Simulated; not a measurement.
# SnO2 (Fm-3m): a series of runs

Aim: see how the results for SnO2 move with the level of theory and the settings. Levels: LDA, PBE. Tasks: phonons, elastic constants, band structure.

Everything below comes from runs of the program. Logs are shortened: lines on timing, memory, paths and dates and some standing lists are left out, and cuts for length are marked.

### 1 The structure

The structure is cubic, space group Fm-3m (No. 225). The conventional cell has a = 5.148 Å, b = 5.148 Å, c = 5.148 Å, α = 90.00°, β = 90.00°, γ = 90.00°. Sn (site symmetry m-3m) is surrounded by 8 O at 2.23 Å. Around O (site symmetry -43m) lie 4 Sn at 2.23 Å.

Measurements of this composition are mostly on another form, of space group No. 136.

### 2 Phonons, LDA

File input.yaml:

```yaml
crystal:
  lattice:
    - [0.0, 2.57415, 2.57415]
    - [2.57415, 0.0, 2.57415]
    - [2.57415, 2.57415, 0.0]
  atoms:
    - { symbol: Sn, position: [0.0, 0.0, 0.0] }
    - { symbol: O, position: [0.75, 0.75, 0.75] }
    - { symbol: O, position: [0.25, 0.25, 0.25] }
hamiltonian:
  xc: lda
  pseudopotentials: { kind: paw }
kpoints:
  mp_grid: { grid: [7, 7, 7] }
scf:
  occupations: { method: fermi_dirac, width: 0.05 }
phonons:
  method: dfpt
```

Potentials or basis: built-in PAW.

The run is started by

```sh
$ dft run input.yaml --threads 2 --pin off --max-ram 5632MiB --backend cpu --events-out ev --progress --plain --runs-dir out
```

The log of the run:

```text
Warning: RAYON_NUM_THREADS=2 ignored (pool sized by the plan → 2); use --threads N
zone centre: on kpoints.mp_grid the ground state, and the responses unless they are solved on pairs of k-points, stand on 40 of the mesh's 343 k-points, reduced under 8 symmetry operations, with k and −k counted as one. Each operation leaves every solved displacement unchanged or reverses it
Engine: dft, x86_64-unknown-linux-gnu
Pseudopotentials: kind: paw
Pseudopotential: Sn, paw, valence charge 14, recommended cutoff 420 eV (normal), Sn.paw
Pseudopotential: O, paw, valence charge 6, recommended cutoff 420 eV (normal), O.paw
Functional definition: SPW92
  exchange = slater_x
  correlation = pw_c
Crystal: 3 atoms, lattice volume = 34.114 Å³
Basis set: ecut = 420 eV, 645 PW (Γ), exchange–correlation on 50×50×50 points (8 copies of the dense FFT grid, shifted against one another)
Bands: 17, of which v1, the nominal top of the filled ones, is band 13 counted from 1 (12 counted from 0)
Symmetry: 48 space group operations
k-points: 40 of 343 (irreducible under 8 space group operations, time reversal used)
Non-local potential: Sn, projectors of the file, l = 0: 2, l = 1: 2, l = 2: 2, l = 3: 2
Non-local potential: O, projectors of the file, l = 0: 2, l = 1: 2, l = 2: 1
PAW form: soft (Blöchl's): semilocal exchange-correlation on the pseudo side does not see the compensation charge
PAW frozen core: Sn, regenerated for the run's functional, and the local potential with it (the file was generated under x = pbe(κ = 0.804, μ = 0.2195149727645171), c = pbe(β = 0.06672455060314922))
PAW frozen core: O, regenerated for the run's functional, and the local potential with it (the file was generated under x = pbe(κ = 0.804, μ = 0.2195149727645171), c = pbe(β = 0.06672455060314922))
PAW one-centre angular grid: Sn, 590 points (default); XC on 64 Gauss nodes
PAW one-centre angular grid: O, 110 points (default); XC on 64 Gauss nodes
Initial density: superposition of atomic densities (neutral atoms: chi_scale 0, normalization atom), corrected by the library's trained network
Initial wavefunctions: pseudopotential atomic-orbital guess
Functional: x = slater, c = lda
SCF iter   1: F=—  HF=-6989.468857 eV  |F-HF|=—  |Δ(HF+E_count)|=         —  Δρ=1.56e-2  dr2=6.43e-2  ethr=1.77e-3  ⟨swp⟩=5.5  Hψ=3337  notcnv=0
preconditioner: auto → none  [insulator: Δε(μ)=1.453 eV  Ē_g=19.246 eV  σ=0.050 eV  W_gap=0.98  n_scr=14 (ndim 8)  ℏωp=32.4 eV  f_vac=0.038  D(μ)=0.11/eV (n_scr^D=0)  ε∞_Penn≈3.8]
SCF iter   2: F=—  HF=-6989.450087 eV  |F-HF|=—  |Δ(HF+E_count)|=   1.88e-2  Δρ=7.31e-3  dr2=1.09e-2  ethr=2.47e-4  ⟨swp⟩=2.5  Hψ=1470  notcnv=0
SCF iter   3: F=—  HF=-6989.446493 eV  |F-HF|=—  |Δ(HF+E_count)|=   3.59e-3  Δρ=1.82e-3  dr2=7.71e-4  ethr=4.19e-5  ⟨swp⟩=2.0  Hψ=1137  notcnv=0
SCF iter   4: F=—  HF=-6989.446275 eV  |F-HF|=—  |Δ(HF+E_count)|=   2.18e-4  Δρ=5.27e-4  dr2=4.28e-5  ethr=2.97e-6  ⟨swp⟩=2.1  Hψ=1135  notcnv=0
SCF iter   5: F=—  HF=-6989.446264 eV  |F-HF|=—  |Δ(HF+E_count)|=   1.06e-5  Δρ=5.11e-5  dr2=5.00e-7  ethr=1.65e-7  ⟨swp⟩=2.1  Hψ=927  notcnv=0
SCF iter   6: F=—  HF=-6989.446265 eV  |F-HF|=—  |Δ(HF+E_count)|=   5.49e-7  Δρ=8.46e-6  dr2=1.75e-8  ethr=1.92e-9  ⟨swp⟩=2.0  Hψ=1067  notcnv=0
SCF iter   7: F=—  HF=-6989.446265 eV  |F-HF|=—  |Δ(HF+E_count)|=   1.11e-8  Δρ=4.93e-7  dr2=4.62e-11  ethr=6.73e-11  ⟨swp⟩=2.0  Hψ=1181  notcnv=0
SCF iter   8: F=-6989.446265 eV  HF=-6989.446265 eV  |F-HF|=0.00e0  |Δ(HF+E_count)|=  8.19e-12  Δρ=9.19e-8  dr2=1.82e-12  ethr=1.00e-12  ⟨swp⟩=5.5  Hψ=2873  notcnv=0
SCF 1 converged in 8 iterations: F = -6989.446265 eV  dr2 = 1.82e-12
DFPT response loops at Γ: preconditioner auto → Kerker (q_TF=auto, 2.608 Å⁻¹) (partly filled bands, converged f_vac=0.039); β = 1.00, the filter's whole step (`scf.mixing.beta` (0.50) is not read by the response loops under this deck's `scf.mixing.preconditioner`; to damp them name `kerker` or `kerker_dos`, under which they read `scf.mixing.beta`, and type it under 1.00, their step now; both keys bind the ground state too); Broyden in place of MSR1
SCF converged after 8 iterations
Free energy (F): -6989.446265 eV
Harris-Foulkes:  -6989.446265 eV  (|F-HF|=0.00e0)
Internal energy: -6989.444756 eV  (E = F + TS)
E sigma→0 (E₀):  -6989.445510 eV
Entropy (-TS):   -0.001509 eV (-0.503 meV/atom)
Fermi energy:    10.600424 eV
--- Per-component energies (eV) ---
  E_band       = -35.381404
  E_kinetic    = 537.730022
  E_local      = -1233.921258  (includes V_loc(G=0)·N_el)
  E_nonlocal   = 74.703291
  E_hartree    = 656.351159
  E_xc         = -520.782224
  E_vxc        = -281.967871  (∫ρ·V_xc dr)
  E_paw        = -4299.221164  (= ΣΔE_a)
  E_vpaw       = -444.632627  (= ΣTr[D̂ρ^β])
  E_aug_tail   = 0.004790  (compensation charges beyond the density's cutoff)
  E_ewald      = -2204.928113
  E_core_change = 0.618741  (= ΣΔE_core)
  E_smearing   = -0.001509  (= −TS)
  E_closure    = 0.000000  (closes the sum)
  Σ components = -6989.446265   (vs F -6989.446265, Δ=0.00e0)
--- Band table (eV; the first three rows and the last of 40) ---
  k-point 0: bands = ["-9.8962", "-9.8962", "-9.8962", "-9.7603", "-9.7603", "-8.5833", "-4.8135", "7.7212", "7.7212", "7.7212", "9.1836", "9.1836", "9.1836", "10.2288", "17.2444", "17.2444", "17.2444"]
  k-point 1: bands = ["-9.9629", "-9.8825", "-9.8825", "-9.7605", "-9.7605", "-8.3752", "-4.8226", "6.9466", "7.6172", "7.6172", "8.0631", "9.0522", "9.0522", "11.9449", "17.0908", "17.7236", "17.7236"]
  k-point 2: bands = ["-10.1296", "-9.8610", "-9.8610", "-9.7512", "-9.7512", "-7.7368", "-5.0289", "5.5090", "7.3150", "7.4095", "7.4095", "8.7566", "8.7566", "13.7408", "17.3564", "18.9223", "18.9223"]
  k-point 39: bands = ["-10.1708", "-10.0517", "-9.7973", "-9.7574", "-9.7453", "-6.0062", "-5.7294", "2.6027", "4.8796", "6.8530", "8.0351", "10.0999", "10.4038", "14.4571", "19.2811", "19.3193", "20.3917"]
--- Phonons (Γ-DFPT): 2 representative perturbations + reference, on 40 of 343 k-points (Σ response iterations 6) ---
  k mesh reduced under 8 symmetry operations, with k and −k counted as one. Each operation leaves every solved displacement unchanged or reverses it
  ASR residual: 7.483e-5 → 0.000e0 eV/Å²; symmetrization residual: 2.059e-6 eV/Å²
  ASR residual per site (eV/Å²): 7.48e-5 4.38e-5 4.38e-5
  Γ frequencies (cm⁻¹): 0.00 0.00 0.00 267.00 267.00 267.00 480.66 480.66 480.66
  non-analytic LO–TO correction: not included (Born effective charges unavailable; polar crystals: no LO–TO splitting at Γ)
```

Wall time 4.6 s (2 threads of Intel Xeon Platinum 8259CL at 2.50GHz (Skylake/Cascade Lake), shared host); peak memory 0.46 GiB.

Results:

| Item | Value |
| --- | --- |
| Free energy | -6989.4463 eV |
| Band gap on the k mesh | none (metal or under the smearing width) |
| Highest phonon frequency at Γ | 481 cm⁻¹ |

Levels at points of the mesh, in eV from the Fermi level:
```
           k point  band 9  band 10  band 11  band 12  band 13  band 14  band 15  band 16  band 17
(0.00, 0.00, 0.00)   -2.88    -2.88    -1.42    -1.42    -1.42    -0.37     6.64     6.64     6.64
```

Phonon frequencies in cm⁻¹ (negative: imaginary):
| q point | frequencies |
| --- | --- |
| (0.000, 0.000, 0.000) | 0 0 0 267 267 267 481 481 481 |

Caveat: the PAW data sets come from PBE, with cores solved anew for the run's functional, which leaves a small shift of forces and pressure.

### 3 Elastic constants, LDA

input.yaml: that of step 2 with these lines changed.

```diff
@@ -16,3 +16,7 @@
   occupations: { method: fermi_dirac, width: 0.05 }
-phonons:
-  method: dfpt
+output:
+  forces: true
+  stress: true
+elastic:
+  mode: relaxed_ion
+  stencil: two_point
```

Potentials or basis: built-in PAW.

The run is started by

```sh
$ dft run input.yaml --threads 2 --pin off --max-ram 5632MiB --backend cpu --events-out ev --progress --plain --runs-dir out
```

The log of the run:

```text
Warning: RAYON_NUM_THREADS=2 ignored (pool sized by the plan → 2); use --threads N
[... 7 set-up lines as earlier in the session ...]
Crystal: 3 atoms, lattice volume = 34.114 Å³
Basis set: ecut = 420 eV, 645 PW (Γ)
Bands: 17, of which v1, the nominal top of the filled ones, is band 13 counted from 1 (12 counted from 0)
[... 1 set-up line as earlier in the session ...]
Space group: Fm-3m (ITA 225), of the structure as read, at distance tolerance 3.2e-5 Å
k-points: 20 of 343
[... 157 lines left out ...]
  strains applied: 11, 23; error gains: componentwise 1.00 (the most a stress slope's error grows in a printed constant), spectral 1.73 (1 for all six strains in a standard setting)
  C = ∂σ_k/∂η_j (tension-positive GPa; Voigt order 11 22 33 23 13 12):
       435.229     28.923     28.923     -0.000     -0.000      0.000
        28.923    435.229     28.923      0.000     -0.000      0.000
        28.923     28.923    435.229      0.000      0.000      0.000
        -0.000      0.000      0.000      5.138      0.000     -0.000
        -0.000      0.000     -0.000     -0.000      5.138     -0.000
         0.000     -0.000     -0.000     -0.000      0.000      5.138
  reference stress σ⁰ (GPa):     12.091     12.091     12.091     -0.000     -0.000     -0.000
  C* (energy form; C + prestress term) asymmetry max|C*_kj − C*_jk| = 7.105e-15 GPa — a small one proves nothing (zero by symmetry where the batch's group is 432, −43m or m−3m); a large one is finite-difference/SCF noise where every solve meets its electron count
  moduli (Voigt/Reuss/Hill, GPa): K = 164.36/164.36/164.36   G = 84.34/8.42/46.38   E = 127.18   ν = 0.371
  mechanically stable: yes (min eigenvalue of sym C = 5.14 GPa)
  the stresses are not corrected for the forces that the relaxations left standing (`elastic.f_tol`)
  strain η (Voigt 11):  stress-route row diagonal C_11 = 435.23 GPa, energy-path curvature d²(F+E_count+ΔE)/dδ²/Ω₀ = 438.39 GPa
         δ    σ_11 (GPa)             F (eV)   n_scf  n_hpsi   n_pw
    -2.000e-3      11.2171       -6989.4513578       7   11737    674   relax 0 steps, max|allowed force component| 5.55e-17 eV/Å
     2.000e-3      12.9580       -6989.4408587       6    9898    678   relax 0 steps, max|allowed force component| 5.55e-17 eV/Å
  strain η (Voigt 23):  stress-route row diagonal C_44 = 5.14 GPa, energy-path curvature d²(F+E_count+ΔE)/dδ²/Ω₀ = 1.44 GPa
         δ    σ_23 (GPa)             F (eV)   n_scf  n_hpsi   n_pw
    -2.000e-3      -0.0103       -6989.4462928       2   10667    675   relax 3 steps, max|allowed force component| 1.70e-8 eV/Å
     2.000e-3       0.0103       -6989.4462928       2   10667    675   relax 3 steps, max|allowed force component| 1.72e-8 eV/Å
```

elastic.tsv:

```text
# convention: tension-positive GPa; Voigt order 11 22 33 23 13 12; engineering shear strains; stresses and constants hold the Pulay correction, whose part of sigma0, of c and of each member's stress the lines and columns named pulay_correction_..._gpa give (of c_energy it is that of c and, on the columns of strains 1 to 3, that of sigma0; of a layer's constants it is that of c in the plane, times a tenth of its plane spacing in ang); where a line pulay_correction_withheld stands none holds it
[... 15 lines left out ...]
6	1.2342469686e-28	-1.2342469640e-28	-6.3108872418e-30	-3.5152752697e-48	1.2621774484e-29	5.1375805624e0	-6.4851113125e-16	-6.4851113125e-16	-6.4851113125e-16	-3.5152752697e-48	1.2621774484e-29	5.1375805624e0	2.0680818357e-31	-2.0680818385e-31	-3.6977854932e-32	2.4651903288e-32	2.4739712408e-48	-1.8078565096e0
```

elastic_members.tsv:

```text
[... 11 lines left out ...]
3	2.0000000000e-3	1.2090346748e1	1.2090371468e1	1.2090371468e1	1.0265174616e-2	4.4469334715e-15	1.9455333938e-15	-6.9894462928e3	-6.9894455385e3	2	10667	675	3	1.7244713763e-8	0.0000000000e0	-1.2828335524e0	-1.2828568912e0	-1.2828568912e0	-3.6155618263e-3	1.0856771171e-17	3.7998699097e-18	5.0073779222e-4	0.0000000000e0
```

Run time: 12 s. Hardware: 2 threads of Intel Xeon Platinum 8259CL at 2.50GHz (Skylake/Cascade Lake), shared host; peak memory 0.41 GiB.

What came out:

```yaml
Free_energy: -6989.4463 eV
Pressure: -12.1 GPa
Band_gap_on_the_k_mesh: none (metal or under the smearing width)
Elastic_constants_C11_C12_C44: 435, 29, 5 GPa
Voigt_bulk_modulus: 164 GPa
```

Levels at points of the mesh, in eV from the Fermi level:
```csv
k point,band 9,band 10,band 11,band 12,band 13,band 14,band 15,band 16,band 17
"(0.00, 0.00, 0.00)",-2.88,-2.88,-1.42,-1.42,-1.42,-0.37,6.64,6.64,6.64
```

Elastic tensor in Voigt notation (GPa, in the Cartesian axes of the cell as first typed):
```
435  29  29   0   0   0
 29 435  29   0   0   0
 29  29 435   0   0   0
  0   0   0   5   0   0
  0   0   0   0   5   0
  0   0   0   0   0   5
```

Caveat: the cell is more than 3 GPa from zero pressure, which shifts response properties; elastic constants of metals need much finer meshes, so these are rough; the pressure holds a Pulay correction of +1.3 GPa for the finite cutoff; the PAW data sets come from PBE, with cores solved anew for the run's functional, which leaves a small shift of forces and pressure.

### 4 Band structure, PBE

File input.yaml:

```yaml
crystal:
  lattice:
    - [0.0, 2.57415, 2.57415]
    - [2.57415, 0.0, 2.57415]
    - [2.57415, 2.57415, 0.0]
  atoms:
    - { symbol: Sn, position: [0.0, 0.0, 0.0] }
    - { symbol: O, position: [0.75, 0.75, 0.75] }
    - { symbol: O, position: [0.25, 0.25, 0.25] }
hamiltonian:
  xc: pbe
  pseudopotentials: { kind: paw }
kpoints:
  mp_grid: { grid: [9, 9, 9] }
  band_path:
    path:
      - [[0.0, 0.0, 0.0], [0.5, 0.0, 0.5], [0.5, 0.25, 0.75], [0.375, 0.375, 0.75], [0.0, 0.0, 0.0], [0.5, 0.5, 0.5], [0.625, 0.25, 0.625], [0.5, 0.25, 0.75], [0.5, 0.5, 0.5], [0.375, 0.375, 0.75]]
      - [[0.625, 0.25, 0.625], [0.5, 0.0, 0.5]]
    npoints: 14
scf:
  occupations: { method: fermi_dirac, width: 0.05 }
  n_extra_bands: 7
output:
  forces: true
  stress: true
  eigenvalues: true
  fatbands: false
```

The run is started by

```sh
$ dft run input.yaml --threads 2 --pin off --max-ram 5632MiB --backend cpu --events-out ev --progress --plain --runs-dir out
```

It took 1.5 s on 2 threads of Arm Neoverse V2, shared host; peak memory 0.29 GiB.

It converged, with:

```
Free energy            : -7158.2284 eV
Pressure               : -0.5 GPa
Band gap on the k mesh : none (metal or under the smearing width)
```

Levels at the corners of the path, in eV from the Fermi level:
```csv
point,band 11,band 12,band 13,band 14,band 15,band 16
Γ,-1.44,-1.44,-1.44,-0.31,6.86,6.86
X,-0.32,-0.32,-0.22,2.94,6.73,9.63
W,-3.14,-0.40,-0.14,4.00,9.07,9.20
K,-1.56,-0.81,-0.27,3.79,8.20,9.27
Γ,-1.44,-1.44,-1.44,-0.31,6.86,6.86
L,-3.35,-2.15,-2.15,4.36,7.71,9.91
U,-1.56,-0.81,-0.27,3.79,8.20,9.27
W,-3.14,-0.40,-0.14,4.00,9.07,9.20
L,-3.35,-2.15,-2.15,4.36,7.71,9.91
K,-1.56,-0.81,-0.27,3.79,8.20,9.27
U,-1.56,-0.81,-0.27,3.79,8.20,9.27
X,-0.32,-0.32,-0.22,2.94,6.73,9.63
```

Caveat: the pressure holds a Pulay correction of +1.0 GPa for the finite cutoff; spin-orbit coupling is left out, which moves the levels of the heavy elements.

(Continued in part 2 of 2.)
